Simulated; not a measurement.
# What is wrong with this input? (NbP₂)

The input below was meant for crystalline NbP₂, with r2SCAN, plane waves and PAW.

```yaml
crystal:
  lattice:
    - [4.4440017392, -1.6518649596, 0.0]
    - [4.4440017392, 1.6518649596, 0.0]
    - [-3.6822424675, 0.0, 6.6228937678]
  atoms:
    - { symbol: Nb, position: [0.84014981, 0.84014981, 0.79883344] }
    - { symbol: Nb, position: [0.15985019, 0.15985019, 0.20116656] }
    - { symbol: P, position: [0.59729157, 0.59729157, 0.90151873] }
    - { symbol: P, position: [0.40270843, 0.40270843, 0.09848127] }
    - { symbol: P, position: [0.13267672, 0.13267672, 0.52639047] }
    - { symbol: P, position: [0.86732328, 0.86732328, 0.47360953] }
basis:
  ecutwfc: 500
kpoints:
  mp_grid: { grid: [12, 12, 6] }
hamiltonian:
  xc: r2scan
scf:
  occupations: { method: gaussian, width: 0.1 }
  max_iter: 2
output:
  forces: true
  stress: true
  eigenvalues: true
```

Command:

```bash
dft run input.yaml --threads 1 --pin off --max-ram 2560MiB --backend cpu --events-out ev --progress --plain --runs-dir out
```

The program printed (HF is the Harris–Foulkes energy, dr2 the density residual in eV):

```text
Pseudopotential: Nb, paw, valence charge 13, recommended cutoff 500 eV (meta_gga)
Pseudopotential: P, paw, valence charge 5, recommended cutoff 500 eV (meta_gga)
Crystal: 6 atoms, lattice volume = 97.236 Å³
Basis set: ecut = 500 eV, 2473 PW (Γ), exchange–correlation on 144×144×240 points (64 copies of the dense FFT grid, shifted against one another)
Bands: 29, of which v1, the nominal top of the filled ones, is band 23 counted from 1 (22 counted from 0)
Symmetry: 4 space group operations
Space group: C2/m (ITA 12), of the structure as read, at distance tolerance 4.6e-5 Å
k-points: 242 of 864
PAW frozen core: Nb, regenerated for the run's functional (the file was generated under x = pbe(κ = 0.804, μ = 0.2195), c = pbe(β = 0.0667))
PAW frozen core: P, regenerated for the run's functional (the file was generated under x = pbe(κ = 0.804, μ = 0.2195), c = pbe(β = 0.0667))
Initial density: superposition of atomic densities, corrected by the library's trained network
SCF iter   1: HF=-12168.455427 eV  Δρ=9.88e-3  dr2=8.52e-2  dr2_τ=6.26e-2
SCF iter   2: HF=-12168.535653 eV  Δρ=5.40e-3  dr2=1.74e-2  dr2_τ=2.83e-3
Error: did not converge after 2 iterations: dr2 = 1.74e-2 (threshold 1.00e-7), under the density mixer `msr1`, which `scf.mixing.algorithm: auto` chose by the deck's other keys (type `scf.mixing.algorithm: msr1` to keep it); raise `scf.max_iter`, which need not help a stalled SCF …
```

Problem. What is the cause?
A. Plain mixing at a large step in a long cell
B. A total moment locked at a wrong value
C. A key that the program doesn't know
D. A cutoff meant in rydberg typed as eV
E. Too few SCF iterations allowed

Solution. E. The limit came before the density residual met its threshold. The cure is a higher or no limit.

Fix:

```diff
 scf:
-  max_iter: 2
```

With the mended input the run converges and gives a pressure of -1.17 GPa, a largest force of 0.102 eV/Å, no gap.

The mended run took 2.8 min on 1 thread of Intel(R) Xeon(R) Processor @ 2.50GHz (Skylake/Cascade Lake) (shared host), peak memory 1.1 GiB.